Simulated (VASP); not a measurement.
Ti2O:

```xyz
3
Lattice="2.9194 0.0000 0.0000 -1.4597 2.5283 0.0000 0.0000 0.0000 4.7130" Properties=species:S:1:pos:R:3 pbc="T T T"
Ti    0.0000    1.6855    3.3993
Ti    1.4597    0.8428    1.3137
O     0.0000    0.0000    0.0000
```

| Property | Result |
| --- | --- |
| Program | VASP 6.6.1 |
| Task | single point |
| Functional | PBE |
| Potentials or basis | VASP PAW PBE potentials, release 64 (Ti_sv, O_h) |
| Cutoff | 1400 eV |
| k mesh | 9 × 9 × 5 |
| Occupations | gaussian, width 0.02 eV |
| Spin | no spin polarisation |

On this cell: pressure 12.0 GPa; largest force 1.096 eV/Å; band gap on the k mesh none (metal or under the smearing width).

The same run follows on a disturbed copy (grid = ENCUT=1400 k=9x9x5 ISMEAR=0 SIGMA=0.02 PREC=Accurate EDIFF=1e-08 LREAL=False ADDGRID=False LASPH=True; atoms moved at random, drawn with an rms of 0.1 Å):

```
Ti O
1.0
     2.91940    0.00000    0.00000
    -1.45970    2.52827    0.00000
     0.00000    0.00000    4.71300
Ti O
2 1
Direct
  0.31227 0.65209 0.70584
  0.68445 0.33052 0.28734
  0.98213 0.99536 0.00631
```

**Question.** What does the disturbed cell give?

**Answer.** The energy (extrapolated to zero smearing) moves by +82.1 meV/atom; pressure 13.4 GPa; largest force 2.849 eV/Å; band gap on the k mesh none (metal or under the smearing width).

Forces in eV/Å, atoms in the order of the input:
```
Ti   0.175  0.165  2.838
Ti  -0.546 -0.056 -2.256
O    0.371 -0.109 -0.582
```

Stress tensor (GPa, compression positive):
```
10.04  0.89  0.14
 0.89  8.83  0.50
 0.14  0.50 21.21
```

Caveats: semilocal functionals often make such compounds metallic where correlation or magnetic order opens a gap, which also shifts bond lengths; forces of over 1 eV/Å show positions far from the minimum, so gaps and moduli don't describe the material at rest (some runs).

Of two timed runs behind this (PBE single point; inputs of 3 atoms), the shorter needed 61 s of wall time and the longer 4.3 min, on one MPI rank of Intel Xeon 6975P-C (Granite Rapids). Launch command: `mpirun -np 1 vasp_std > vasp.out`. The hosts were shared, so the times are rough.
